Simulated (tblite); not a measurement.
## LuN: one setting at a time in tblite

Simulated with tblite 0.8.0. This is a test of settings. The cell began as a measured structure and was relaxed with r2SCAN in plane waves (unnamed code). All runs are without spin polarisation.

The symmetry is Fm-3m (No. 225, cubic); a = 4.738 Å in the conventional setting, 13.29 Å³ an atom. Around Lu lie 6 N at 2.37 Å; around N lie 6 Lu at 2.37 Å.

The base run uses GFN2-xTB on a cluster of 64 atoms.

```python
import json
from ase import Atoms
from ase.build import make_supercell
from ase.units import Bohr, GPa, Hartree
from tblite.interface import Calculator

atoms = Atoms(['Lu', 'N'],
              cell=[[0.0, 2.36890749, 2.36890749], [2.36890749, 0.0, 2.36890749], [2.36890749, 2.36890749, 0.0]],
              scaled_positions=[[0.0, 0.0, 0.0], [0.5, 0.5, 0.5]],
              pbc=True)
cluster = make_supercell(atoms, [[-2, 2, 2], [2, -2, 2], [2, 2, -2]])
calc = Calculator('GFN2-xTB', cluster.numbers, cluster.positions / Bohr, lattice=cluster.cell[:] / Bohr, periodic=cluster.pbc)
calc.set('temperature', 0.02 / Hartree)
calc.set('max-iter', 150)
res = calc.singlepoint()
levels = res.get('orbital-energies') * Hartree
nv = round(res.get('orbital-occupations').sum() / 2)
cells = len(cluster) // len(atoms)
out = {'energy_per_cell': res.get('energy') * Hartree / cells, 'homo': levels[nv - 1], 'lumo': levels[nv],
       'stress': (-res.get('virial') * Hartree / cluster.get_volume() / GPa).tolist(), 'charges': res.get('charges')[:len(atoms)].tolist(), 'electrons': 2 * nv / cells}
json.dump(out, open('results.json', 'w'))
for key, value in out.items():
    print(key, value)
```

Command: `python run.py`. It took 8.6 s on 1 thread of Arm Neoverse V1 (shared host), peak memory 0.13 GiB.

It converged with a gap of 0.27 eV and a pressure of 6.61 GPa (positive in compression). xTB was fitted to molecules, so gaps, charges and pressures of solids can be far off.

Each further run moved one setting: accuracy (scale of the thresholds); temperature (electronic temperature in eV); cluster (size of the cluster in conventional cells). Changes are from the base run, which isn't itself converged in every setting; energies of another Hamiltonian, functional, basis or charge aren't compared, and those at a high electronic temperature are mostly its entropy term.

| setting | how it ended | gap change (eV) | energy change (meV/atom) | pressure change (GPa) | time (s) |
| --- | --- | --- | --- | --- | --- |
| accuracy = 10.0 | converged | 0.00 | 0.0 | 0.00 | 7 |
| accuracy = 0.01 | converged | 0.00 | 0.0 | 0.00 | 11 |
| temperature = 0.001 | converged | 0.00 | 0.0 | 0.00 | 8.2 |
| cluster = 1x1x1 (poor on purpose) | converged | -0.27 | 2503.2 | 16.67 | 1.8 |

accuracy = 10.0 changes nothing that matters here. accuracy = 0.01 changes nothing that matters here. temperature = 0.001 changes nothing that matters here.

Spin-orbit coupling is left out.
